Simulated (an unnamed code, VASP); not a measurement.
# Two plane-wave programs on Mg3Ge2

Contents of INCAR:

```
SYSTEM = Mg3Ge2
PREC = Accurate
ENCUT = 520
EDIFF = 1E-6
ISMEAR = 0
SIGMA = 0.05
LREAL = .False.
LASPH = .True.
NELM = 100
ALGO = Fast
ISIF = 2
LWAVE = .False.
LCHARG = .False.
LDIPOL = .True.
IDIPOL = 3
DIPOL = 0.5 0.5 0.500
GGA = PS
NBANDS = 45
```

Contents of KPOINTS:

```
Automatic mesh
0
Gamma
  8 8 1
  0 0 0
```

Contents of POSCAR:

```
Mg3Ge2
1.0
    4.5002825460      0.0000000000      0.0000000000
    0.0000000000      4.5002825460      0.0000000000
    0.0000000000      0.0000000000     24.5465409167
Ge Mg
4 6
Direct
    0.5000000000      0.5000000000      0.3055420324
    0.0000000000      0.0000000000      0.4351806775
    0.5000000000      0.5000000000      0.5648193225
    0.0000000000      0.0000000000      0.6944579676
    0.0000000000      0.5000000000      0.3703613549
    0.5000000000      0.0000000000      0.3703613549
    0.5000000000      0.0000000000      0.5000000000
    0.0000000000      0.5000000000      0.5000000000
    0.0000000000      0.5000000000      0.6296386451
    0.5000000000      0.0000000000      0.6296386451
```

Input for the unnamed code:

```yaml
crystal:
  lattice:
    - [4.500282546, 0.0, 0.0]
    - [0.0, 4.500282546, 0.0]
    - [0.0, 0.0, 24.5465409167]
  atoms:
    - { symbol: Ge, position: [0.5, 0.5, 0.3055420324] }
    - { symbol: Mg, position: [0.0, 0.5, 0.3703613549] }
    - { symbol: Mg, position: [0.5, 0.0, 0.3703613549] }
    - { symbol: Ge, position: [0.0, 0.0, 0.4351806775] }
    - { symbol: Mg, position: [0.5, 0.0, 0.5] }
    - { symbol: Mg, position: [0.0, 0.5, 0.5] }
    - { symbol: Ge, position: [0.5, 0.5, 0.5648193225] }
    - { symbol: Mg, position: [0.0, 0.5, 0.6296386451] }
    - { symbol: Mg, position: [0.5, 0.0, 0.6296386451] }
    - { symbol: Ge, position: [0.0, 0.0, 0.6944579676] }
basis:
  ecutwfc: 420
kpoints:
  mp_grid: { grid: [8, 8, 1] }
hamiltonian:
  xc: pbesol
scf:
  occupations: { method: gaussian, width: 0.05 }
output:
  forces: true
  stress: true
  eigenvalues: true
efield:
  axis: 3
  dipole_correction: true
```

Alike in both runs: task single point; functional PBEsol; k mesh 8 × 8 × 1; occupations gaussian, width 0.05 eV; no spin polarisation.

|  | VASP | unnamed code |
| --- | --- | --- |
| version | VASP 6.6.1 | unnamed code |
| potentials or method | VASP PAW PBE potentials, release 64 (Ge_d, Mg) | scalar-relativistic, plane waves, PAW |
| plane-wave cutoff (eV) | 520 | 420 |
| valence electrons in the cell | 68 | 116 |

```tsv
	VASP	unnamed code	unnamed code less VASP
gap on the k mesh at the Fermi level (eV)	none	none	-
rms of the force components (eV/Å)	0.087	0.088	+0.0006
work function, face that differs most (eV)	5.17	5.25	+0.073
```

A gap of «none» marks a metal or a gap that the smearing closes. The functional is the same, so the differences come from potentials, cutoffs and numerics. The two sets of potentials don't hold the same shells in valence.

Caveats: the PAW data sets were made with another functional, which shifts forces and pressure a little (VASP).
